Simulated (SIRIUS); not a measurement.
SnSb:

```
Sb Sn
1.0
     0.00000    3.06500    3.06500
     3.06500    0.00000    3.06500
     3.06500    3.06500    0.00000
Sb Sn
1 1
Direct
  0.50000 0.50000 0.50000
  0.00000 0.00000 0.00000
```

Measurements of this composition are mostly on another form, of space group No. 166.

| Quantity | Value |
| --- | --- |
| Program | SIRIUS 7.12.0 |
| Task | single point |
| Functional | PBE |
| Potentials or basis | all-electron FP-LAPW |
| Cutoff | 149 eV |
| Basis | apw+lo standard |
| k mesh | 8 × 8 × 8 |
| Occupations | fermi-dirac, width 0.05 eV |
| Spin | no spin polarisation |

On this cell: largest force zero by symmetry; band gap on the k mesh none (metal or under the smearing width).

The same run follows on a disturbed copy (atoms moved at random):

```
Sb Sn
1.0
     0.00000    3.06500    3.06500
     3.06500    0.00000    3.06500
     3.06500    3.06500    0.00000
Sb Sn
1 1
Direct
  0.49984 0.50288 0.50096
  0.99172 0.00698 0.00747
```

What does the disturbed cell give?

The energy (extrapolated to zero smearing) moves by +0.6 meV/atom; largest force 0.073 eV/Å; band gap on the k mesh none (metal or under the smearing width).

Forces in eV/Å, atoms in the order of the input:
```
Sb   0.067 -0.010 -0.025
Sn  -0.068  0.010  0.026
```

Timing: of two timed runs behind this (PBE single point; inputs of 2 atoms), the shorter needed 70 s of wall time and the longer 4.8 min, on one thread of Arm Neoverse V1. The hosts were shared, so the times are rough.
